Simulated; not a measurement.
**How far is PAW off for Bi₂Te₂S?**

```yaml
crystal:
  lattice:
    - [2.15853, 1.24623, 10.00419]
    - [-2.15853, 1.24623, 10.00419]
    - [0.00000, -2.49245, 10.00419]
  atoms:
    - { symbol: Bi, position: [0.60800, 0.60800, 0.60800] }
    - { symbol: Bi, position: [0.39200, 0.39200, 0.39200] }
    - { symbol: Te, position: [0.21200, 0.21200, 0.21200] }
    - { symbol: Te, position: [0.78800, 0.78800, 0.78800] }
    - { symbol: S, position: [0.00000, 0.00000, 0.00000] }
```

Atoms are numbered in the order listed.

Conventional cell: a = 4.317 Å, b = 4.317 Å, c = 30.013 Å, α = 90.00°, β = 90.00°, γ = 120.00°. Around Bi (atom 1) lie 3 S at 3.05 Å and 3 Te at 3.12 Å. Around Te (atom 3) lie 3 Bi at 3.12 Å. S (atom 5) has 6 Bi at 3.05 Å as nearest neighbours.

The cell is COD entry 1011150, as deposited and not checked against the literature; nothing was relaxed. It is an old determination, and later ones may differ.

Spin–orbit coupling is left out, though it moves levels of the heavy atoms by tenths of an eV or more.

All numbers are computed: DFT, PBE, PAW with the program's default frozen-core files, scalar-relativistic; DFT, PBE, all-electron PAW with datasets made for the crystal, scalar-relativistic; DFT, PBE, all-electron LAPW, scalar-relativistic.

For PAW: a Γ-centred 7×7×7 k mesh, Fermi–Dirac smearing of 0.03 eV, cutoff 420 eV, no spin polarisation. The crystal-made all-electron datasets (AE datasets) take a cutoff of 240 eV at this cell. LAPW targets a basis error of 1 meV/atom. The runs share mesh, smearing and spin set-up. Plane-wave (PAW) pressures include the program's estimate of the Pulay term.

Stress and pressure are positive in compression.

Levels count from the top of the valence band.

| quantity | PAW | AE datasets | LAPW |
| --- | --- | --- | --- |
| pressure (GPa) | -1.32 | -1.31 | -1.31 |
| stress xx (GPa) | -1.06 | -1.05 | -1.05 |
| stress zz (GPa) | -1.85 | -1.83 | -1.83 |
| force on Bi1, z (eV/Å) | -0.409 | -0.409 | -0.409 |
| force on Te3, z (eV/Å) | 0.678 | 0.677 | 0.677 |
| band gap (eV) | 0.228 | 0.228 | 0.228 |
| highest filled level at F (eV) | -0.997 | -0.997 | -0.997 |
| lowest empty level at F (eV) | 1.083 | 1.083 | 1.083 |
| highest filled level at T (eV) | -0.803 | -0.804 | -0.804 |
| lowest empty level at T (eV) | 1.099 | 1.099 | 1.099 |
| highest filled level at L (eV) | -0.562 | -0.562 | -0.562 |
| lowest empty level at L (eV) | 0.713 | 0.713 | 0.712 |

Cost: 3 timed runs behind this (inputs of 5 atoms) took 27 to 55 s of wall time each, on 2 threads (processor not recorded). The program was a development build.
